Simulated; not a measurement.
**¹⁷O NMR of the central transition in Mg2P2O7**

Cell: an entry of the Crystallography Open Database (COD) whose atoms were relaxed with PBE, the cell held.

```cif
data_Mg2P2O7
_symmetry_space_group_name_H-M 'C2/m'
_symmetry_Int_Tables_number 12
_cell_length_a 6.4900
_cell_length_b 8.2800
_cell_length_c 4.5100
_cell_angle_alpha 90.000
_cell_angle_beta 104.080
_cell_angle_gamma 90.000
loop_
_atom_site_label
_atom_site_type_symbol
_atom_site_symmetry_multiplicity
_atom_site_Wyckoff_symbol
_atom_site_fract_x
_atom_site_fract_y
_atom_site_fract_z
Mg Mg 4 h 0.5000 0.8115 0.5000
P P 4 i 0.2201 0.0000 0.9060
O5 O 2 a 0.0000 0.0000 0.0000
O6 O 8 j 0.2266 0.1536 0.7195
O10 O 4 i 0.3828 0.0000 0.2150
```

One atom of each set is listed; the run and its k-mesh use a cell of 11 atoms with edges of 5.26, 5.26, 4.51 Å.

The numbers come from a DFT calculation (PBE, plane waves and PAW, scalar-relativistic, 420 eV cutoff, Γ-centred 4×4×5 k-points, Fermi–Dirac smearing 0.02 eV).

¹⁷O has I = 5/2 and Q = -25.58 mb (Pyykkö 2018); at 35.2 T its Larmor frequency is ν₀ = 203.3 MHz. Only the quadrupole interaction is simulated: positions count from each site's isotropic chemical shift, and J coupling is left out, as are shift anisotropy and dipolar coupling, which fast spinning averages.

(1) Simulate the second-order pattern (fast magic-angle spinning, Gaussian broadening 0.3 kHz) of site O5 (2 P at 1.59 Å, angle 180°).

## Answers

(1) The calculation gives C_Q = -9.68 MHz and η = 0.08, so ν_Q = 1.45 MHz and the centre of gravity lies at -13.6 ppm (-2.77 kHz).

| offset (kHz) | height |
| --- | --- |
| -7.179 | 0 |
| -6.889 | 4 |
| -6.599 | 6 |
| -6.308 | 6 |
| -6.018 | 7 |
| -5.728 | 7 |
| -5.438 | 7 |
| -5.147 | 7 |
| -4.857 | 8 |
| -4.567 | 25 |
| -4.277 | 78 |
| -3.986 | 71 |
| -3.696 | 53 |
| -3.406 | 47 |
| -3.116 | 45 |
| -2.825 | 44 |
| -2.535 | 45 |
| -2.245 | 47 |
| -1.955 | 51 |
| -1.665 | 60 |
| -1.374 | 84 |
| -1.084 | 100 |
| -0.794 | 34 |
| -0.504 | 1 |

At O5 V_zz points along the line of its two bonds (within 3°).

At this cell the principal stresses reach 5 GPa in size with PBE, which can matter for small gradients. The database positions were far from equilibrium, so the relaxed structure may not be the compound's real one.

The run behind this (11 atoms in its input) took 75 s of wall time on one thread of Arm Neoverse N1. Command: `dft run input.yaml --threads 1 --pin off --max-ram 2560MiB --backend cpu --events-out ev --progress --plain --runs-dir out`. The host was shared, and the program was a development build.
